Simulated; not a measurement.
CaNi₅: which magnetic state is lowest?

All numbers below come from DFT PBE, scalar-relativistic, plane waves, PAW.

```cif
data_structure
_symmetry_space_group_name_H-M 'P 1'
_symmetry_Int_Tables_number 1
_cell_length_a 4.8749
_cell_length_b 4.8749
_cell_length_c 3.8951
_cell_angle_alpha 90.000
_cell_angle_beta 90.000
_cell_angle_gamma 120.000
_cell_volume 80.16
loop_
_atom_site_label
_atom_site_type_symbol
_atom_site_fract_x
_atom_site_fract_y
_atom_site_fract_z
_atom_site_occupancy
Ca1 Ca 0.00000 0.00000 0.00000 1
Ni1 Ni 0.50000 0.00000 0.50000 1
Ni2 Ni 0.50000 0.50000 0.50000 1
Ni3 Ni 0.00000 0.50000 0.50000 1
Ni4 Ni 0.33333 0.66667 0.00000 1
Ni5 Ni 0.66667 0.33333 0.00000 1
```

- plane-wave cutoff: 420 eV
- Γ-centred k-mesh: 12×12×10
- occupation rule: Gaussian smearing, 0.1 eV
- list of starting moments (μB, in atom order): 0 2 2 2 2 2
- check for lower electronic states after the SCF: off

All runs keep this geometry, which isn't relaxed for the lowest state (largest force there 0.000 eV/Å, pressure 4.8 GPa) and needn't be a stable compound; relaxing each order can shift differences of a few meV. Signs run over the atoms with starting moments. The large starts are 0 3.5 3.5 3.5 3.5 3.5 μB. The small starts are 0 0.5 0.5 0.5 0.5 0.5 μB. Site moments are spin moments in atom-centred spheres that scale with the neighbour distance. The states are those that the runs reached from these starts; a lower one can exist.

Question: Starts tried: no spin; ferromagnetic; large parallel starting moments; ferrimagnetic in the cell, signs +++--; ferrimagnetic in the cell, signs ++---; small parallel starting moments. Which state comes out lowest, and what are the moments?

Answer: The lowest state is ferromagnetic, reached from the start “ferromagnetic” and the start “large parallel starting moments” and the start “small parallel starting moments”, with site moments (μB) Ni +0.51 (×3), Ni +0.44 (×2).

```tsv
start	ends	energy above lowest (meV/atom)	site moments (μB)	gap on mesh (eV)	P (GPa)
no spin	non-magnetic	5.68	none over 0.05	metal	3.8
ferromagnetic	ferromagnetic	0.00	Ni +0.51 (×3), Ni +0.44 (×2)	metal	4.8
large parallel starting moments	ferromagnetic	0.00	Ni +0.51 (×3), Ni +0.44 (×2)	metal	4.8
ferrimagnetic in the cell, signs +++--	non-magnetic	5.68	none over 0.05	metal	3.8
ferrimagnetic in the cell, signs ++---	non-magnetic	5.68	none over 0.05	metal	3.8
small parallel starting moments	ferromagnetic	0.00	Ni +0.51 (×3), Ni +0.44 (×2)	metal	4.8
```

Cost: 6 runs of about 21 core-minutes in all, on Arm Neoverse V2 (shared hosts).